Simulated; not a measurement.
# Calculated quadrupolar parameters for Sn5O6

The cell is a Materials Project structure (computed, not necessarily an observed phase).

Space group P2_1/c (No. 14); a = 13.8456, b = 4.8943, c = 5.7992 Å, β = 91.76°.

```
site  Wyckoff  site symmetry       x       y       z
 Sn1       4e              1  0.0970  0.9989  0.1771
 Sn2       4e              1  0.3090  0.9999  0.6550
 Sn8       2b             -1  0.5000  0.5000  0.5000
 O11       4e              1  0.3643  0.1792  0.9645
 O14       4e              1  0.5565  0.1979  0.2905
 O16       4e              1  0.9584  0.3164  0.6284
```

One atom of each set is listed.

Level of theory: DFT, r2SCAN, plane waves and PAW (field gradients read without the response of the frozen cores, which leaves them typically 4 to 6 % off), scalar-relativistic, 500 eV cutoff, Γ-centred 3×6×5 k-points, Fermi–Dirac smearing 0.05 eV.

V_zz is the principal component of the electric field gradient with the largest magnitude, η = (V_xx − V_yy)/V_zz and C_Q = eQV_zz/h. ν_Q = 3|C_Q|/[2I(2I − 1)].

¹⁷O: I = 5/2, Q = -25.58 mb. Nuclear quadrupole moments: year-2017 set (Pyykkö).

Q: Which values are expected at the nuclei?

A: 

```csv
site,atoms,first shell,C_Q (MHz),η,ν_Q (MHz)
O11,4,3 Sn at 2.08–2.12 Å,5.39,0.19,0.808
O14,4,3 Sn at 2.08–2.11 Å,5.85,0.25,0.878
O16,4,3 Sn at 2.07–2.13 Å,4.48,0.11,0.672
```

At O11, O14 and O16 V_zz stands upright on the plane through its three neighbours (within 3°) in each case.

Sn has no stable isotope with a ground-state quadrupole moment in the table, so these sites are left out.

Without spin–orbit coupling (the program notes it for Sn) the gradients can shift by some per cent, and by up to a factor of two, as the program warns.

Run time: the run behind this (22 atoms in its input) took 82 s (wall time) on one thread of AMD EPYC 9R45 (Zen 5), with a peak memory of 2.1 GiB. Launch command: `dft run input.yaml --threads 1 --pin off --max-ram 3072MiB --backend cpu --events-out ev --progress --plain --runs-dir out`. The host was shared with other jobs. The program was a development build.
